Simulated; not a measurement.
LaNiC2:

```
CELL_PARAMETERS angstrom
3.99680 0.00000 0.00000
0.00000 2.26940 3.05973
0.00000 -2.26940 3.05973
ATOMIC_POSITIONS crystal
La 0.00000 0.00054 0.00054
Ni 0.50000 0.61158 0.61158
C 0.50000 0.15180 0.45108
C 0.50000 0.45108 0.15180
```

The cell is a database's computed one.

Base run:

```yaml
Program: an electronic-structure code
Functional: LDA
Potentials_or_basis: all-electron LAPW, scalar-relativistic
Cutoff: 529 eV (chosen from the basis error)
Basis_error_allowed: 0.002 eV/atom
k_mesh: 7 × 7 × 7
Occupations: fermi-dirac, width 0.05 eV
Spin: collinear spin, ferromagnetic start
Starting_moments: "[0.0, 1.0, 0.0, 0.0] μB"
```

Its results: pressure -7.5 GPa; net moment 0.00 μB per cell; largest force 0.052 eV/Å.

Problem. The run is repeated on the same cell with these changes: functional from LDA to PBEsol. What comes out?

Solution. Pressure -3.7 GPa; net moment 0.00 μB per cell; largest force 0.243 eV/Å.

PBEsol binds less tightly than LDA, so the same cell stands under more pressure.

Caveats: the starting moments weren't kept.

Wall time of the runs with 4 atoms in the input: LDA band structure, 5.5 min; PBEsol band structure, 6.5 min. They ran on 4 threads of AMD EPYC (Zen 3). Each time covers all that its run computed. The hosts were shared, so the times are rough. The program was a development build.
